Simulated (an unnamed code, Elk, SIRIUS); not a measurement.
## LaSb: 3 runs at one level of theory

```
La Sb
1.0
     0.00000    3.24500    3.24500
     3.24500    0.00000    3.24500
     3.24500    3.24500    0.00000
La Sb
1 1
Direct
  0.00000 0.00000 0.00000
  0.50000 0.50000 0.50000
```

Alike in all runs: task equation of state; functional PBEsol; k mesh 7 × 7 × 7; occupations fermi-dirac, width 0.05 eV; no spin polarisation; no spin-orbit coupling.

```tsv
program and potentials	plane-wave cutoff (eV)	notes	equilibrium volume (Å³/atom)	bulk modulus (GPa)
Elk, all-electron APW+lo, large basis	-	-	33.62	57.5
unnamed code, all-electron LAPW, scalar-relativistic	-	-	33.61	57.6
SIRIUS, all-electron FP-LAPW, apw+lo standard	-	-	33.61	57.9
```

The equilibrium volume spans 33.61 (SIRIUS, all-electron FP-LAPW, apw+lo standard) to 33.62 Å³/atom (Elk, all-electron APW+lo, large basis), with all-electron results at 33.61 to 33.62. The bulk modulus spans 57.5 (Elk, all-electron APW+lo, large basis) to 57.9 GPa (SIRIUS, all-electron FP-LAPW, apw+lo standard), with all-electron results at 57.5 to 57.9.

The functional is the same throughout but for its coding, so the spread measures potentials, basis and numerics; runs on potential files found faulty are left out.
